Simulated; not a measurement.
## Gradients around a point defect in ZnO with fluorine replacing O

Defect: fluorine replacing O, cell charge +1, 48 atoms; a supercell of ZnO (wurtzite type, P6_3mc) built from a COD entry, with the ions relaxed around the defect (PBE).

```xyz
48
Lattice="6.4986 0.0000 0.0000 -4.8740 8.4419 0.0000 0.0000 0.0000 10.4114" Properties=species:S:1:pos:R:3 pbc="T T T"
Zn   -0.1303    1.9569    2.6571
Zn   -0.0113    1.8879    7.7938
Zn   -1.6130    4.7061    2.5888
Zn   -1.6243    4.6902    7.8023
Zn   -3.2512    7.3176    2.6622
Zn   -3.2491    7.4847    7.7923
Zn    3.3795    1.9653    2.6545
Zn    3.2600    1.8900    7.7962
Zn    1.6153    4.6879    2.6042
Zn    1.6246    4.6886    7.7992
Zn    0.0018    7.4962    2.6212
Zn    0.0000    7.4988    7.8001
Zn    1.6247    0.9361   -0.2203
Zn    1.6254    0.9372    5.2347
Zn    0.0013    3.7656   -0.0284
Zn    0.0016    3.7645    5.2133
Zn   -1.6135    6.5614   -0.0281
Zn   -1.6164    6.5559    5.2163
Zn    4.8729    0.9231   -0.0259
Zn    4.8723    0.9253    5.2306
Zn    3.2483    3.7700   -0.0209
Zn    3.2485    3.7647    5.2123
Zn    1.6133    6.5583   -0.0236
Zn    1.6168    6.5614    5.2188
F     1.6242    0.9369    1.9819
O     1.6252    0.9379    7.2149
O     0.0064    3.7502    1.9615
O    -0.0010    3.7535    7.1849
O    -1.6138    6.5795    1.9609
O    -1.6238    6.5639    7.1870
O     4.8723    0.9230    1.9668
O     4.8728    0.9382    7.1980
O     3.2446    3.7634    1.9687
O     3.2506    3.7544    7.1843
O     1.6132    6.5703    1.9652
O     1.6240    6.5645    7.1891
O     0.0051    1.8694    4.5858
O    -0.0079    1.8802    9.8028
O    -1.6247    4.6865    4.5642
O    -1.6247    4.6900    9.7860
O    -3.2482    7.5128    4.5874
O    -3.2502    7.4940    9.8002
O     3.2434    1.8700    4.5835
O     3.2562    1.8838    9.8057
O     1.6255    4.6923    4.5757
O     1.6249    4.6896    9.7824
O    -0.0008    7.5048    4.5878
O     0.0008    7.5039    9.7825
```

Sites (sets of like atoms) are named by element and the number of their first atom in this list.

The defect sits at fractional position (0.3332, 0.1110, 0.1904).

The numbers come from a DFT calculation (PBE, plane waves and PAW, scalar-relativistic, 420 eV cutoff, Γ-centred 3×2×2 k-points, Fermi–Dirac smearing 0.01 eV, cell charge +1).

V_zz is the principal component of the electric field gradient with the largest magnitude, η = (V_xx − V_yy)/V_zz and C_Q = eQV_zz/h.

Moments used: Q(67Zn) = 122.0 mb; Q(17O) = -25.58 mb. A dash for C_Q marks nuclei without such a moment.

The last gradient column comes from a run on the pure host: its own cell of 4 atoms at the same lattice, PBE, 12×12×7 k-points, ions relaxed with PBE. Small differences can come from the two k-meshes. Its pressure is 5 GPa.

**Question.** List the sites by distance from the defect with their parameters.

**Answer.** The run is not spin-polarised.

```
site  atoms alike  distance (Å)  to the next image (Å)  V_zz (10²¹ V/m²)     η  C_Q (MHz)  V_zz (η) in the pure host
   F            1          0.00                   6.50             -0.93  0.44          –             O -0.27 (0.00)
 Zn1            1          2.14                   4.90             10.40  0.08       30.7                0.52 (0.00)
 Zn7            1          2.14                   4.90             10.45  0.09       30.8                0.52 (0.00)
 Zn5            1          2.17                   6.62             11.38  0.06       33.6                0.52 (0.00)
Zn13            1          2.20                   6.86             12.25  0.01       36.1                0.52 (0.00)
 O44            1          3.20                   5.59              1.00  0.48     -0.617               -0.27 (0.00)
 O43            1          3.20                   5.61              0.88  0.42     -0.543               -0.27 (0.00)
 O38            1          3.20                   5.59              1.00  0.52     -0.619               -0.27 (0.00)
 O37            1          3.20                   5.61              0.86  0.38     -0.535               -0.27 (0.00)
 O30            1          6.14                   6.14              0.18  0.89     -0.110               -0.27 (0.00)
 Zn4            1          6.76                   6.76              0.67  0.06       1.97                0.52 (0.00)
```

The nearest sites are listed, then the nearest (where missing) and the farthest of each element: 11 of 48 sites, with |V_zz| up to 1.81 on the others.

Against the pure host, among the host's own atoms, the gradient tensor moves most on Zn13 at 2.20 Å, by 11.73 along its most changed direction (V_zz from 0.52 to 12.25); on Zn4, the farthest listed (6.76 Å), it moves by 0.15. On Zn1, Zn7, Zn5, O44, O38 and O30 the largest value lies along another axis than in the host, so the two V_zz can't be compared directly. On O43 and O37 the defect's part outweighs the host's, and V_zz turns sign along the same axis.

The impurity has 4 Zn at 2.14–2.20 Å; also 1 Zn at 3.25 Å.

The defect repeats with the cell of 48 atoms, so it feels its images. O30 and Zn4 lie about as near to a second image as to the first, so V_zz and η there (zeros too) aren't those beside a lone defect. The shape of the repeated cell lowers the symmetry of the defect's site from 3m to 1, so η and the spread among like neighbours partly reflect the cell. A uniform background compensates the cell's charge. With a gap of 0.7 eV on this mesh, small gradients can still move by 0.1 × 10²¹ V/m² or more as the k-mesh gets denser. The cell keeps the host's lattice, and with the defect in it the PBE pressure is 6 GPa (in a charged cell this depends on the convention for the mean potential). Where η is near 1 the sign of V_zz means little.

Cost: of two timed runs behind this (inputs of 4 to 48 atoms), the shorter needed 39 s of wall time and the longer 3.7 min, on 1 to 4 threads of Arm Neoverse N1 or Arm Neoverse V2. Launch command of the longer: `dft run input.yaml --threads 4 --pin off --max-ram 8192MiB --backend cpu --events-out ev --progress --plain --runs-dir out`. The machines were shared, so the times are rough. The program was a development build.
